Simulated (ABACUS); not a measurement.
The system is BaGaGeH.

```
Ba Ge Ga H
1.0
     4.33440    0.00000    0.00000
    -2.16720    3.75370    0.00000
     0.00000    0.00000    5.18950
Ba Ge Ga H
1 1 1 1
Direct
  0.00000 0.00000 0.00000
  0.33333 0.66667 0.44370
  0.66667 0.33333 0.54320
  0.66667 0.33333 0.87300
```

* Program: ABACUS 3.10.1
* Task: single point
* Functional: PBE
* Potentials or basis: PseudoDojo NC SR 0.4.1 PBE standard
* Cutoff: 1102 eV
* Density cutoff: 4408 eV
* Basis: plane waves
* k mesh: 7 × 7 × 5
* Occupations: fermi-dirac, width 0.05 eV
* Spin: no spin polarisation

On this cell: pressure 1.6 GPa; largest force 0.183 eV/Å; band gap on the k mesh 0.53 eV, direct.

The same run follows on a disturbed copy (atoms moved at random, drawn with an rms of 0.05 Å):

```
Ba Ge Ga H
1.0
     4.33440    0.00000    0.00000
    -2.16720    3.75370    0.00000
     0.00000    0.00000    5.18950
Ba Ge Ga H
1 1 1 1
Direct
  0.00390 0.99395 0.00021
  0.33126 0.66737 0.44596
  0.66819 0.33576 0.54119
  0.66890 0.34035 0.87699
```

Task: What does the disturbed cell give?

Result: The energy moves by +1.1 meV/atom; pressure 1.5 GPa; largest force 0.204 eV/Å; band gap on the k mesh 0.49 eV, direct.

Forces in eV/Å, atoms in the order of the input:
```
Ba  -0.121  0.144 -0.079
Ge   0.121  0.035 -0.053
Ga  -0.049 -0.074  0.095
H    0.049 -0.105  0.036
```

Stress tensor (GPa, compression positive):
```
 1.55  0.18 -0.05
 0.18  1.83 -0.01
-0.05 -0.01  1.22
```

Caveats: this release of the barium file is off; spin-orbit coupling is left out, which moves the levels of the heavy elements; an odd mesh through Γ misses points on the zone boundary, where band edges often lie.

Cost: of two timed runs behind this (PBE single point; inputs of 4 atoms), the shorter took 22 s of wall time and the longer 68 s, on 4 MPI ranks of Intel Xeon Platinum 8488C (Sapphire Rapids). Launch command: `OMP_NUM_THREADS=1 mpirun -np 4 abacus > log`. The hosts were shared with other jobs, which can slow a run.
